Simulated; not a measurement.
CdO2:

```
CELL_PARAMETERS angstrom
3.47623 0.00000 0.00000
-1.73811 3.01050 0.00000
0.00000 0.00000 4.14808
ATOMIC_POSITIONS crystal
Cd 0.00000 0.00000 0.00000
O 0.33333 0.66667 0.24422
O 0.66667 0.33333 0.75578
```

The cell comes from a database or a generator and needn't be the stable form of this composition.

```yaml
Program: an electronic-structure code
Task: relaxation of cell and atoms
Functional: PBE
Dispersion: D3(BJ)
Potentials_or_basis: built-in PAW
Cutoff: "420 eV (not typed: the program's choice for these potentials)"
k_mesh: 9 × 9 × 7
Occupations: fermi-dirac, width 0.05 eV
Spin: no spin polarisation
```

At the start: volume 14.47 Å³/atom.

Q: Where does the relaxation end?

A: It ends after 10 steps and the volume is 12.09 Å³/atom (-16.5 %); space group P-3m1 (No. 164, to 0.05 Å).

Step by step:
```csv
step,energy change (eV),largest force (eV/Å),volume (Å³)
1,0.0000,0.0793,43.41
2,-0.1586,0.1131,39.41
3,-0.2247,0.0271,36.83
4,-0.2322,0.0121,36.19
5,-0.2315,0.0023,36.51
6,-0.2316,0.0023,36.50
7,-0.2210,0.0032,36.50
8,-0.2225,0.0016,36.25
9,-0.2224,0.0000,36.27
10,-0.2216,0.0001,36.27
```

Final structure:
```cif
data_structure
_symmetry_space_group_name_H-M 'P 1'
_symmetry_Int_Tables_number 1
_cell_length_a 3.3932
_cell_length_b 3.3932
_cell_length_c 3.6371
_cell_angle_alpha 90.000
_cell_angle_beta 90.000
_cell_angle_gamma 120.000
_cell_volume 36.27
loop_
_atom_site_label
_atom_site_type_symbol
_atom_site_fract_x
_atom_site_fract_y
_atom_site_fract_z
_atom_site_occupancy
Cd1 Cd 0.00000 0.00000 0.00000 1
O1 O 0.33333 0.66667 0.28102 1
O2 O 0.66667 0.33333 0.71898 1
```

Caveat: the volume moved by over 15 %; the plane-wave basis is chosen anew once the cell has moved, so the energies of steps on either side of that aren't comparable; the pressure holds a Pulay correction of +0.7 GPa for the finite cutoff; pairwise dispersion overbinds metals, which lowers pressure and volume.

Time and hardware: the PBE+D3(BJ) cell relaxation behind this (3 atoms in its input) needed 16 s of wall time on 2 threads of Arm Neoverse V1, with a peak memory of 0.37 GiB. Command: `dft run input.yaml --threads 2 --pin off --max-ram 5632MiB --backend cpu --events-out ev --progress --plain --runs-dir out`. The host was shared, so the time is rough. The program was a development build.
